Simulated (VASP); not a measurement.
YbSn3:

```
Yb Sn
1.0
     4.86100    0.00000    0.00000
     0.00000    4.86100    0.00000
     0.00000    0.00000    4.86100
Yb Sn
1 3
Direct
  0.00000 0.00000 0.00000
  0.00000 0.50000 0.50000
  0.50000 0.00000 0.50000
  0.50000 0.50000 0.00000
```

Base run:

- Program: VASP 6.6.1
- Functional: PBEsol
- Potentials or basis: VASP PAW PBE potentials, release 64 (Yb, Sn_d)
- Cutoff: 520 eV
- k mesh: 4 × 4 × 4
- Occupations: methfessel-paxton, width 0.05 eV
- Spin: no spin polarisation

Its results: band gap on the k mesh none (metal or under the smearing width); pressure -6.0 GPa.

Task: The run is repeated on the same cell with these changes: k mesh from 4 × 4 × 4 to 2 × 2 × 2; further incar settings from ALGO = Normal; EDIFF = 1e-07; NBANDS = 41 to ALGO = Fast; EDIFF = 1e-06; NBANDS = 41. What comes out?

Result: Band gap on the k mesh none (metal or under the smearing width); pressure -4.6 GPa.

Caveats: some runs use coarse meshes; the PAW data sets were made with another functional, which shifts forces and pressure a little; without U or exact exchange the f levels are misplaced, which can shift volumes.

Time and hardware: of two timed runs behind this (PBEsol single point; inputs of 4 atoms), the shorter took 2.1 min of wall time and the longer 2.6 min, on one MPI rank of Intel Xeon Platinum 8375C (Ice Lake). Launch command: `mpirun -np 1 vasp_std > vasp.out`. The hosts were shared with other jobs.
